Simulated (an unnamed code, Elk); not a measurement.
# BeS: Kohn–Sham core eigenvalues

```xyz
2
Lattice="0.0000 2.4250 2.4250 2.4250 0.0000 2.4250 2.4250 2.4250 0.0000" Properties=species:S:1:pos:R:3 pbc="T T T"
Be    0.0000    0.0000    0.0000
S     3.6375    3.6375    3.6375
```

Atoms are numbered in the order listed.

The conventional cell has a = 4.850 Å, b = 4.850 Å, c = 4.850 Å, α = 90.00°, β = 90.00°, γ = 90.00°. Around Be (atom 1) lie 4 S at 2.10 Å. Around S (atom 2) lie 4 Be at 2.10 Å.

The cell is COD entry 9008836, as deposited and not checked against the literature; nothing was relaxed. It is an old determination, and later ones may differ.

Level of theory: DFT, PBE, all-electron APW+lo, Dirac cores, scalar-relativistic bands (Elk 11.2.3 with local patches).

Settings: a Γ-centred 9×9×9 k mesh, Fermi–Dirac smearing of 0.0272 eV, R·Kmax = 8 on the mean sphere radius, lmax = 10, no spin polarisation; Elk's stock basis has no local orbital for empty d or f shells, so empty levels can lie too high; the unnamed code's LAPW agrees with Elk's plain run of this crystal within 0.15 eV in the gap (where the two part, Elk's levels and gaps are left out).

Levels are Kohn–Sham eigenvalues in eV below the valence-band top. Cores are solved by the Dirac equation on point nuclei, without Breit or QED terms; the bands are scalar-relativistic. These are initial-state values: measured binding energies are usually larger (except deep s levels of the heaviest atoms), while splittings and shifts carry over better.

S2 (sphere radius 2.00 bohr, 14.03 e inside): 1s 2398.0, 2s 204.26, 2p1/2 149.87, 2p3/2 148.61

List the core levels of Be1.

1s 99.05.

Shifts from these values (positive: deeper below the valence-band top) under changes of the run:

```
               change  Be1 1s (eV)  S2 1s (eV)  S2 2p3/2 (eV)
volume scaled by 1.02        +0.06        0.00          -0.01
volume scaled by 0.98        -0.06        0.00          +0.01
volume scaled by 1.04        +0.13        0.00          -0.03
volume scaled by 0.96        -0.12       +0.01          +0.03
      functional AM05        -1.26       -7.91          -0.15
    functional PBEsol        -0.85       -4.10          -0.10
```

Wall time of the runs with 2 atoms in the input: unnamed code, 6 s. They ran on one thread of Arm Neoverse N1 or Intel Xeon 6975P-C (Granite Rapids), where recorded. Each time covers all that its run computed. Some hosts were shared, so the times are rough. The unnamed code was a development build.
